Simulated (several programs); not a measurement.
Many methods on one cell: RbPbCl3 (Pm-3m)

RbPbCl3 (Pm-3m) from a database of computed structures, relaxed with r2SCAN+rVV10 in the unnamed code, was computed with several methods. The symmetry is Pm-3m (No. 221, cubic); a = 5.618 Å in the conventional setting, 35.45 Å³ an atom. Rb is surrounded by 12 Cl at 3.97 Å; Pb is surrounded by 6 Cl at 2.81 Å; Cl is surrounded by 2 Pb at 2.81 Å and 4 Rb at 3.97 Å. The values are computed, spin-unpolarised, and not measurements.

```cif
data_structure
_symmetry_space_group_name_H-M 'Pm-3m'
_symmetry_Int_Tables_number 221
_cell_length_a 5.6175
_cell_length_b 5.6175
_cell_length_c 5.6175
_cell_angle_alpha 90.000
_cell_angle_beta 90.000
_cell_angle_gamma 90.000
_cell_volume 177.27
loop_
_atom_site_label
_atom_site_type_symbol
_atom_site_symmetry_multiplicity
_atom_site_Wyckoff_symbol
_atom_site_fract_x
_atom_site_fract_y
_atom_site_fract_z
_atom_site_occupancy
Rb1 Rb 1 b 0.50000 0.50000 0.50000 1
Pb1 Pb 1 a 0.00000 0.00000 0.00000 1
Cl1 Cl 3 d 0.50000 0.00000 0.00000 1
```

Gaps and times are for a single point on this cell; volume and bulk modulus come from each method's own relaxation or energy curve at fixed shape. Times are rough, from shared hosts (Arm Neoverse N1; Arm Neoverse V1), and each method has its own mesh and cell size. PM6 (MOPAC), PM7 (MOPAC), GFN1-xTB (tblite), GFN2-xTB (tblite) treat a cluster of cells at its zone centre, which samples few k points: where these miss a band edge, the gap comes out too large for that reason alone. Gaps from k meshes are read at a limited set of points (mesh, symmetry points, PBE's band edges), so each method's own least gap may be somewhat smaller. xTB and the PM methods were fitted mostly to molecules, and can miss a solid's gap by electronvolts. Minimal bases can be far off for gaps. Times of the plane-wave rungs are withheld (a dash), since they come from other jobs, hosts and meshes; the meshes of hybrids and Hartree-Fock don't converge their gaps to the digits shown. GLLB-SC's gap includes the derivative discontinuity. d marks a direct gap, i an indirect one (no mark: not told apart), a dash a value that wasn't computed or didn't pass its checks.

```csv
method,kind,gap (eV),own volume (Å³/atom),bulk modulus (GPa),atoms computed,processor time
PBE-D3(BJ),semilocal,–,36.02,–,5,–
r2SCAN+rVV10,semilocal,–,35.45,–,5,–
PBE-D4,semilocal,–,36.12,–,5,–
"light PBE (260 eV, its own mesh)",light plane-wave,1.98 d,–,–,5,1.4 s
GFN1-xTB (tblite),tight binding,3.24,33.14,39,cluster,–
GFN2-xTB (tblite),tight binding,4.45,–,–,cluster,–
PM6 (MOPAC),semi-empirical,4.01,–,–,cluster,–
PM7 (MOPAC),semi-empirical,8.24,–,–,cluster,–
PBE,semilocal,1.99 d,–,–,5,–
PBE/SZV (CP2K),small basis,1.80 d,37.84,26,5,–
LDA,semilocal,1.80 d,–,–,5,–
r2SCAN,semilocal,2.36 d,–,–,5,–
PBE/DZVP (CP2K),small basis,1.92 d,37.28,22,5,–
GLLB-SC (GPAW),model potential,3.41,–,–,5,–
PBE+SOC,semilocal,0.74 d,–,–,5,–
LC-ωPBE,hybrid,7.05 d,–,–,5,–
PBE0,hybrid,3.32 d,–,–,5,–
HSE06,hybrid,2.67 d,–,–,5,–
DDH-PBE0,hybrid,3.40 d,–,–,5,–
```

Against HSE06 (2.67 eV) the nearest gap at the points sampled is that of r2SCAN (-0.31 eV) and the farthest that of PM7 (MOPAC) (+5.57 eV). HSE06 is only a yardstick of convenience, and nearness to it can be luck.

Only the rows marked +SOC include spin-orbit coupling.
